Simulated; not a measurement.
# Two structures of ScAg under several functionals

Plane-wave DFT with scalar-relativistic PAW potentials (420 eV, r2SCAN 500 eV). Each structure was relaxed within its symmetry at each level.
A. P-6m2, 2 atoms in the computed cell, a = 3.313 Å, c = 4.503 Å; sites (symmetry × multiplicity) Sc -6m2 × 1, Ag -6m2 × 1
B. Pm-3m, 2 atoms in the computed cell, a = 3.437 Å; sites (symmetry × multiplicity) Sc m-3m × 1, Ag m-3m × 1
(cells at PBE)

Q: Does the choice of functional change which is lower?

A:
```tsv
level	E(B) − E(A) (meV/atom)	V(A) (Å³/atom)	V(B) (Å³/atom)
PBE	-236	21.41	20.30
PBEsol	-263	20.17	19.35
```

No: at every level B is lower; the difference varies by 27 meV/atom between levels. Functionals that bind more strongly (LDA, PBEsol, a dispersion term) tend to favour the denser structure.

Run times: 4 timed runs behind this (inputs of 2 atoms) took 15 s to 7.1 min of wall time each, on one thread of Arm Neoverse V1 or Arm Neoverse V2 (where recorded). Some hosts were shared, and the program was a development build.
